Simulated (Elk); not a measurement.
**Si: single point with PBE**

Crystal: Si.

```
CELL_PARAMETERS angstrom
2.60449 0.00517 -0.01146
-1.29777 2.25828 -0.00872
-0.01078 -0.01570 2.49115
ATOMIC_POSITIONS crystal
Si 0.98790 0.98721 0.98432
```

The cell isn't the ideal one: cell strained at random at fixed volume.

```yaml
Program: Elk 11.2.3 (patched build)
Task: single point
Functional: PBE
Potentials_or_basis: APW+lo converged
rgkmax: 10
k_mesh: 12 × 12 × 11
Occupations: fermi-dirac, width 0.05 eV
Spin: no spin polarisation
```

```yaml
Band_gap_on_the_k_mesh: none (metal or under the smearing width)
Density_of_states_at_the_Fermi_level: 0.27 states/eV per cell
```

Levels at points of the mesh, in eV from the Fermi level:
| k point | band 1 | band 2 | band 3 | band 4 | band 5 | band 6 |
| --- | --- | --- | --- | --- | --- | --- |
| (0.00, 0.00, 0.00) | -14.11 | 7.39 | 7.58 | 10.65 | 10.75 | 12.38 |
| (0.50, 0.00, 0.00) | -7.51 | -6.78 | 5.43 | 6.70 | 12.53 | 14.74 |
| (0.00, 0.50, 0.00) | -7.51 | -6.78 | 5.43 | 6.70 | 12.53 | 14.75 |
| (0.50, 0.50, 0.00) | -7.44 | -6.76 | 5.29 | 6.61 | 12.60 | 14.79 |

It took 8.4 min on 2 threads of AMD EPYC 7571, with other jobs on the host, peak memory 0.15 GiB.

Caveat: some core charge leaks from the spheres.
